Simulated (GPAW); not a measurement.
Runs of GPAW 26.7.0 on Ir. The structure is cubic, space group Fm-3m (No. 225). Conventional cell: a = 3.831 Å, b = 3.831 Å, c = 3.831 Å, α = 90.00°, β = 90.00°, γ = 90.00°. Ir (site symmetry m-3m) is surrounded by 12 Ir at 2.71 Å. 

| task | level | potentials or basis | cell | smearing | optimizer | fmax | max steps | convergence | eigensolver | gap on the mesh (eV) | pressure (GPa) | V0 of scaled cells (Å³/atom) | relaxed volume (Å³/atom) | B0 (GPa) |
| --- | --- | --- | --- | --- | --- | --- | --- | --- | --- | --- | --- | --- | --- | --- |
| relaxation of cell and atoms | PBEsol+D3(BJ)+ATM | PAW data sets generated in the run's folder for this functional, pw | relaxed | fermi-dirac 0.05 eV | BFGS | 0.02 eV/Å | 60 | density=1e-05 forces=0.0001 | - | none | -0.1 | - | 13.78 | - |
| equation of state | PBE | GPAW PAW data sets (gpaw-data 1.2.1), pw | as given | fermi-dirac 0.05 eV | - | - | - | - | - | - | - | 14.44 | - | 350 |
| relaxation of cell and atoms | BLYP+D3(BJ) | PAW data sets generated in the run's folder for this functional, pw | relaxed | fermi-dirac 0.05 eV | FIRE | 0.02 eV/Å | 40 | density=1e-05 forces=0.0001 | davidson | none | 0.2 | - | 14.26 | - |
| equation of state | PBEsol+D4 | PAW data sets generated in the run's folder for this functional, pw | as given | fermi-dirac 0.05 eV | - | - | - | - | - | - | - | (b) | - | (a) |
| single point | PBE | GPAW PAW data sets (gpaw-data 1.2.1), pw | as given | gaussian 0.011 eV | - | - | - | - | - | none | 9.8 | - | - | - |

Alike in all rows: no spin polarisation; k mesh 12 × 12 × 12; cutoff (eV) 600.

Q: Fill in the values left out.

A: (a) 406; (b) 13.80.

Caveats: the real-space grid changes only in steps as the cell moves (some runs); pairwise dispersion overbinds metals, which lowers pressure and volume (some runs).

A k mesh can miss the band edges, and the runs leave out spin-orbit coupling on Ir.

A gap of «none» marks a metal or a gap under the smearing width.

Not every run made on this cell is shown here.

Timing: 5 timed runs behind this took 8.8 to 77 s of wall time each (median 32 s), on one thread of Arm Neoverse V1 or Intel Xeon Platinum 8488C (Sapphire Rapids). Among them: PBE single point, 8.8 s; BLYP+D3(BJ) cell relaxation, 18 s; PBE equation of state, 66 s; PBEsol+D4 equation of state, 77 s. Each time covers all that its run computed. The hosts were shared with other jobs.
